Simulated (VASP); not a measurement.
## ZnCl2: single point with PBEsol

Crystal: ZnCl2.

```
Zn Cl
1.0
     1.76727    1.02033    5.80912
    -1.76727    1.02033    5.80912
     0.00000   -2.04067    5.80912
Zn Cl
1 2
Direct
  0.00000 0.00000 0.00000
  0.25512 0.25512 0.25512
  0.74488 0.74488 0.74488
```

| Quantity | Value |
| --- | --- |
| Program | VASP 6.6.1 |
| Task | single point |
| Functional | PBEsol |
| Potentials or basis | VASP PAW PBE potentials, release 64 (Zn, Cl) |
| Cutoff | 520 eV |
| k mesh | 6 × 6 × 6 |
| Occupations | methfessel-paxton, width 0.001 eV |
| Spin | no spin polarisation |
| Dipole correction | no |
| Further INCAR settings | ALGO = Normal; EDIFF = 1e-06; NBANDS = 20 |

* Pressure: -0.2 GPa
* Largest force: 0.108 eV/Å
* Band gap on the k mesh: 4.16 eV, indirect (least direct gap 4.25 eV)

Forces in eV/Å, atoms in the order of the input:
```
Zn   0.000  0.000  0.000
Cl   0.000  0.000  0.108
Cl   0.000  0.000 -0.108
```

Stress tensor (GPa, compression positive):
```
-0.29  0.00  0.00
 0.00 -0.29  0.00
 0.00  0.00  0.08
```

Levels at points of the mesh, in eV from the valence-band top:
```tsv
k point	band 11	band 12	band 13	band 14	band 15	band 16
(0.00, 0.00, 0.00)	-0.25	-0.09	-0.09	4.16	6.36	9.08
(0.50, 0.00, 0.00)	-1.68	-0.73	-0.28	4.92	7.53	9.41
(0.50, 0.50, 0.00)	-1.55	-0.08	-0.06	4.30	6.87	8.47
(0.50, 0.50, 0.50)	-0.56	-0.01	-0.01	5.24	6.47	9.28
```

Run time: 85 s on 1 thread of Intel(R) Xeon(R) 6975P-C (Granite Rapids), on a shared host, peak memory 0.29 GiB.

Caveat: the PAW data sets were made with another functional, which shifts forces and pressure a little; the cell's inner coordinates are idealised or old, which leaves forces on the atoms. A hybrid or GW would open this gap; PBEsol tends to underestimate it.
